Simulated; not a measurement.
**PtS2 (P-3m1): a single-point run**

Wanted: a converged single-point run for PtS2 (P-3m1), and a check of what comes out. The structure is shown as the input types it.

The COD entry's cell or inner coordinates are ideal or old and differ from later refinements, so a difference from it is no clean test against experiment.

Method: DFT PBE, spin-orbit coupling, plane waves, PAW.

## Step 1: The structure to begin with

It takes space group P-3m1 (No. 164, trigonal). The conventional cell has a = 2.860 Å, b = 2.860 Å, c = 5.144 Å, α = 90.00°, β = 90.00°, γ = 120.00°. Pt (site symmetry -3m) has 6 S at 1.92 Å in its first shell of neighbours. S (site symmetry 3m) is surrounded by 3 Pt at 1.92 Å.

As a file:

```
CELL_PARAMETERS angstrom
2.86002 0.00000 0.00000
-1.43001 2.47685 0.00000
0.00000 0.00000 5.14387
ATOMIC_POSITIONS crystal
Pt 0.00000 0.00000 0.00000
S 0.33333 0.66667 0.19137
S 0.66667 0.33333 0.80863
```

## Step 2: The run

Input file input.yaml:

```yaml
crystal:
  lattice:
    - [2.86001856, 0.0, 0.0]
    - [-1.43000928, 2.47684873, 0.0]
    - [0.0, 0.0, 5.14387342]
  atoms:
    - { symbol: Pt, position: [0.0, 0.0, 0.0] }
    - { symbol: S, position: [0.3333333333333, 0.6666666666667, 0.1913716893] }
    - { symbol: S, position: [0.6666666666667, 0.3333333333333, 0.8086283107] }
basis:
  ecutwfc: 420
  ecutrho_ratio: 4
kpoints:
  mp_grid: { grid: [8, 8, 4] }
hamiltonian:
  xc: pbe
scf:
  occupations: { method: gaussian, width: 0.05 }
  max_iter: 80
output:
  forces: true
  stress: true
magnetization:
  noncollinear: true
  spin_orbit: true
```

Command:

```console
$ dft run input.yaml --threads 4 --pin off --max-ram 7168MiB --backend cpu --events-out ev --progress --plain --runs-dir out
```

Q: Will this input give a usable result? If not, why, and what should change?

The run converged and reported no error. It gives a pressure of 318 GPa and a largest force of 25.6 eV/Å, which is large; a structure far from rest gives such values too, whatever the setting.

The structure was scaled down until the atoms press into each other. The shortest distance in the input is 1.92 Å, between atoms 1 (Pt) and 2 (S).

Fix: use the intended lattice or bond lengths.

Cost: of two timed runs behind this (inputs of 3 atoms), the shorter needed 2.3 s of wall time and the longer 44 s, on 4 threads of Arm Neoverse V2. The hosts were shared, and the program was a development build.
